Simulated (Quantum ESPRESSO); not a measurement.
## CuPd under changes of volume

One of the cells (13.408 Å³/atom); the others are scaled copies at fixed shape and fractional positions:

```xyz
2
Lattice="1.3546 0.7821 4.2190 -1.3546 0.7821 4.2190 0.0000 -1.5641 4.2190" Properties=species:S:1:pos:R:3 pbc="T T T"
Pd    0.0000    0.0000    6.3284
Cu    0.0000    0.0000    0.0000
```

The cell comes from a database or a generator and needn't be the stable form of this composition.

```yaml
Program: Quantum ESPRESSO 7.5
Functional: PBEsol
Potentials_or_basis: GBRV 1.5 PBEsol
Cutoff: 762 eV
Density_cutoff: 6095 eV
k_mesh: 11 × 11 × 11
Occupations: fermi-dirac, width 0.05 eV
Spin: no spin polarisation
```

| volume (Å³/atom) | energy over the lowest point (meV/atom) | pressure (GPa) |
| --- | --- | --- |
| 12.604 | 14.62 | 8.7 |
| 12.872 | 3.67 | 4.1 |
| 13.140 | 0.00 | 0.0 |
| 13.408 | 2.75 | -3.6 |
| 13.676 | 11.15 | -6.8 |
| 13.945 | 24.52 | -9.5 |
| 14.213 | ? | ? |

Q: What does the run at 14.213 Å³/atom give?

A: Energy over the lowest point 42.24 meV/atom; pressure -12.0 GPa.

Worked out: A Birch-Murnaghan fit of order 3 (a polynomial in V^(-2/3)) to the other rows has its minimum at 13.15 Å³/atom with B0 = V·E''(V) = 187 GPa and B' = 5.4 at fixed shape and positions, which overstates the stiffness. It gives 42.20 meV/atom at 14.213 Å³/atom, against the run's 42.24, and -dE/dV = -11.7 GPa, against -12.0.

Energies are extrapolated to zero smearing.

Timing: 7 timed runs behind this (PBEsol single point; inputs of 2 atoms) needed 81 s to 2.2 min of wall time each (median 2.2 min), on 2 MPI ranks of Arm Neoverse V1. Launch command: `OMP_NUM_THREADS=1 mpirun -n 2 pw.x -nk 2 -in pw.in > pw.out`. The hosts were shared, so the times are rough.
